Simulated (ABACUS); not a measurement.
TiAs:

```
CELL_PARAMETERS angstrom
3.68019 0.00000 0.00000
-1.84009 3.18714 0.00000
0.00000 0.00000 6.02367
ATOMIC_POSITIONS crystal
As 0.33333 0.66667 0.25000
As 0.66667 0.33333 0.75000
Ti 0.00000 0.00000 0.00000
Ti 0.00000 0.00000 0.50000
```

The cell is a database's computed one.

| Property | Result |
| --- | --- |
| Program | ABACUS 3.10.1 |
| Task | single point |
| Functional | PBEsol |
| Potentials or basis | PseudoDojo NC SR 0.4.1 PBEsol standard |
| Cutoff | 1143 eV |
| Density cutoff | 4572 eV |
| Basis | plane waves |
| k mesh | 8 × 8 × 5 |
| Occupations | fermi-dirac, width 0.05 eV |
| Spin | no spin polarisation |

On this cell: pressure -3.5 GPa; largest force under 0.003 eV/Å; band gap on the k mesh none (metal or under the smearing width).

The same run follows on a disturbed copy (atoms moved at random, drawn with an rms of 0.05 Å):

```
As Ti
1.0
     3.68019    0.00000    0.00000
    -1.84009    3.18714    0.00000
     0.00000    0.00000    6.02367
As Ti
2 2
Direct
  0.34565 0.66954 0.24646
  0.68048 0.34792 0.75320
  0.99126 0.99308 0.99752
  0.00378 0.00674 0.48263
```

What does the disturbed cell give?

The energy (extrapolated to zero smearing) moves by +19.9 meV/atom; pressure -2.9 GPa; largest force 0.952 eV/Å; band gap on the k mesh none (metal or under the smearing width).

Forces in eV/Å, atoms in the order of the input:
```
As  -0.426 -0.051 -0.172
As  -0.186 -0.390 -0.635
Ti   0.405  0.463 -0.122
Ti   0.206 -0.022  0.929
```

Stress tensor (GPa, compression positive):
```
-3.93  0.47  0.06
 0.47 -2.88  0.15
 0.06  0.15 -1.93
```

Caveats: there are fewer bands than atomic start orbitals, so a level may be missed at k points of high symmetry.

Of two timed runs behind this (PBEsol single point; inputs of 4 atoms), the shorter needed 55 s of wall time and the longer 5.4 min, on 4 MPI ranks of Intel Xeon Platinum 8488C (Sapphire Rapids). Launch command: `OMP_NUM_THREADS=1 mpirun -np 4 abacus > log`. The hosts were shared with other jobs.
